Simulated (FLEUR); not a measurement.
## CuPd (Skaergaardite) in FLEUR: convergence with k mesh

The system is CuPd (Skaergaardite).

```xyz
2
Lattice="2.9880 0.0000 0.0000 0.0000 2.9880 0.0000 0.0000 0.0000 2.9880" Properties=species:S:1:pos:R:3 pbc="T T T"
Pd    1.4940    1.4940    1.4940
Cu    0.0000    0.0000    0.0000
```

```yaml
Program: FLEUR MaX-R8.1 (later development tree)
Task: convergence study
Functional: PBEsol
Potentials_or_basis: all-electron
Basis: FLAPW
Kmax: 4.76 1/bohr
k_mesh: 2 × 2 × 2
Occupations: fermi-dirac, width 0.05 eV
Spin: no spin polarisation
```

These are the settings of the first run; the series varies k mesh, with any setting tied to it.

Hardware: 1 thread of Arm Neoverse V2 (shared host).

```tsv
k mesh	energy less the tightest run, at zero smearing (meV/atom)	SCF cycles	CPU time (s)	peak memory (GiB)
2 × 2 × 2	1168.76	25	20	0.06
4 × 4 × 4	not converged	-	-	-
5 × 5 × 5	3.60	20	25	0.07
6 × 6 × 6	-1.95	21	42	0.07
8 × 8 × 8	-1.31	23	73	0.07
9 × 9 × 9	4.17	21	67	0.07
11 × 11 × 11	1.02	21	100	0.07
14 × 14 × 14	0.00	20	190	0.08
```

Not settled before the last step: the energy (to 1 meV/atom). Meshes of other sizes hit other points, so gaps and Fermi surfaces needn't settle smoothly. The tightest run that finished is the yardstick and may itself not be fully converged.
